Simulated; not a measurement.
Crystal: LaTe.

```
La Te
1.0
     0.00000    3.21800    3.21800
     3.21800    0.00000    3.21800
     3.21800    3.21800    0.00000
La Te
1 1
Direct
  0.00000 0.00000 0.00000
  0.50000 0.50000 0.50000
```

- Program: an electronic-structure code
- Task: relaxation of cell and atoms
- Functional: PBEsol
- Potentials or basis: built-in PAW
- Cutoff: 420 eV (not typed: the program's choice for these potentials)
- k mesh: 7 × 7 × 7
- Occupations: fermi-dirac, width 0.05 eV
- Spin: no spin polarisation

At the start: volume 33.32 Å³/atom.

**Question.** Where does the relaxation end?

**Answer.** It ends after 4 steps and the volume is 32.66 Å³/atom (-2.0 %); space group Fm-3m (No. 225, to 0.05 Å).

The path:
| step | energy change (eV) | largest force (eV/Å) | volume (Å³) |
| --- | --- | --- | --- |
| 1 | 0.0000 | 0.0000 | 66.65 |
| 2 | -0.0023 | 0.0000 | 64.27 |
| 3 | -0.0054 | 0.0000 | 65.32 |
| 4 | -0.0053 | 0.0000 | 65.32 |

Final structure:
```
La Te
1.0
     0.00000    3.19652    3.19652
     3.19652    0.00000    3.19652
     3.19652    3.19652    0.00000
La Te
1 1
Cartesian
  0.0000 0.0000 0.0000
  3.1965 3.1965 3.1965
```

Caveat: the plane-wave basis is chosen anew once the cell has moved, so the energies of steps on either side of that aren't comparable; the PAW data sets come from PBE, with cores solved anew for the run's functional, which leaves a small shift of forces and pressure.

Cost: the PBEsol cell relaxation behind this (2 atoms in its input) took 5 s of wall time on 2 threads of AMD EPYC 7R13 (Zen 3), with a peak memory of 0.43 GiB. The command was `dft run input.yaml --threads 2 --pin off --max-ram 5632MiB --backend cpu --events-out ev --progress --plain --runs-dir out`. The host was shared, so the time is rough. The program was a development build.
